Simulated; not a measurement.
## Boltzmann transport of ZrN at constant τ

Level of theory: DFT PBEsol, scalar-relativistic, plane waves, PAW. Plane waves to 420 eV; Γ-centred k mesh 18×18×8; Fermi-Dirac smearing of 0.15 eV. No spin polarisation.

The cell, relaxed at this level:
```
Zr N
1.0
     3.16201    0.00000    0.00000
    -1.58101    2.73838    0.00000
     0.00000    0.00000    5.44613
Zr N
2 2
Cartesian
  1.5810 0.9128 4.0846
  0.0000 1.8256 1.3615
  0.0000 0.0000 0.0000
  0.0000 0.0000 2.7231
```

In a metal these results depend on the k mesh and the smearing.

Constant relaxation time and rigid bands. The levels are interpolated over the whole zone and filled by a Fermi function at the stated temperature, with the chemical potential set by the electron count. Seebeck coefficients of a few μV/K are small differences and uncertain even in sign.

(1) Give the Drude plasma energies, the density of states at the chemical potential and σ/τ at 300 K.

(2) And the Seebeck coefficient (μV/K)?

## Answers

(1)
| Quantity | Value |
| --- | --- |
| Plasma energy xx, yy, zz | 3.60, 3.60, 7.44 eV |
| Density of states (thermally broadened) | 1.04 states/eV/cell |
| Conductivity over τ, xx, yy, zz | 2.7, 2.7, 11.3 ×10²⁰ (Ω·m·s)⁻¹ |

(2)
```tsv
T (K)	Sxx	Syy	Szz
300	2.7	2.7	-2.3
600	4.8	4.8	-4.6
900	6.0	6.0	-6.8
```

This form isn't the usual stable structure of the compound.

Cost: 3 timed runs behind this (inputs of 2 to 4 atoms) needed 1.2 s to 2.9 min of wall time each, on 1 to 4 threads of Intel Xeon 6975P-C (Granite Rapids), where recorded. Launch command of the longest: `dft run input.yaml --threads 1 --pin off --max-ram 3072MiB --backend cpu --events-out ev --progress --plain --runs-dir out`. Some hosts were shared, so the times are rough. The program was a development build.
